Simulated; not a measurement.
These are results of an electronic-structure code, DFT PBE, scalar-relativistic, plane waves, PAW, not measurements. All cells share a 420 eV cutoff and Γ-centred k meshes spaced at most about 0.3 Å⁻¹ (about 0.25 or finer for metals, 2π included). Spin is collinear in cells that carry moments; the others ran without spin or lost their moments.

Each guess is relaxed in cell and atoms at zero pressure, on a coarse mesh first where it starts far from rest and then on a converged one. The steps can't lower the symmetry of the start, but it can rise. Energies are static (0 K, no zero-point motion).

Two unrelaxed guesses for CoP:

A. (collinear spin from parallel moments)

Space group R-3m:H (No. 166). a = 3.384 Å, b = 3.384 Å, c = 8.363 Å, α = 90.00°, β = 90.00°, γ = 120.00°
| atom | site | symmetry | x | y | z |
| --- | --- | --- | --- | --- | --- |
| Co | 3b | -3m | 0.6667 | 0.3333 | 0.8333 |
| P | 3a | -3m | 0.0000 | 0.0000 | 0.0000 |

B. (collinear spin from parallel moments)

Space group Cmmm (No. 65). a = 3.102 Å, b = 4.403 Å, c = 4.409 Å, α = 90.00°, β = 90.00°, γ = 90.00°
```json
{"atom": "Co", "site": "2a", "symmetry": "mmm", "x": "0.0000", "y": "0.0000", "z": "0.0000"}
{"atom": "P", "site": "2c", "symmetry": "mmm", "x": "0.5000", "y": "0.0000", "z": "0.5000"}
```

Question: Where do they end, and which end is lower?

Answer: B ends lower, by 12 meV/atom. A: R-3m at 13.8 Å³/atom → Fm-3m (rock salt type) at 12.3 Å³/atom; B: Cmmm at 15.1 Å³/atom → P4/mmm (tetragonally distorted caesium chloride type) at 11.1 Å³/atom. Counting P atoms around Co (those within 1.25 times the shortest such distance or 1.15 times the sum of covalent radii), the end of A has Co 6 and the end of B has Co 8. End of A. Conventional cell: a = 4.622 Å. Co is surrounded by 6 P at 2.31 Å; around P lie 6 Co at 2.31 Å. End of B. Conventional cell: a = 2.739 Å, c = 2.960 Å. Co has 8 P at 2.44 Å, 4 Co at 2.74 Å and 2 Co at 2.96 Å; P is surrounded by 8 Co at 2.44 Å, 4 P at 2.74 Å and 2 P at 2.96 Å.

Ends held by symmetry can be saddle points. Neither end is the lowest form computed: that has the MnP type, space group Pnma (No. 62), is reached from a Materials Project cell and lies 0.53 eV/atom below the better end. The k mesh leaves some 4 meV/atom of noise in the energy of each metallic cell. The magnetic state reached may not be the lowest. Some types were kept out of the candidates beforehand, so the set may lack a known form.
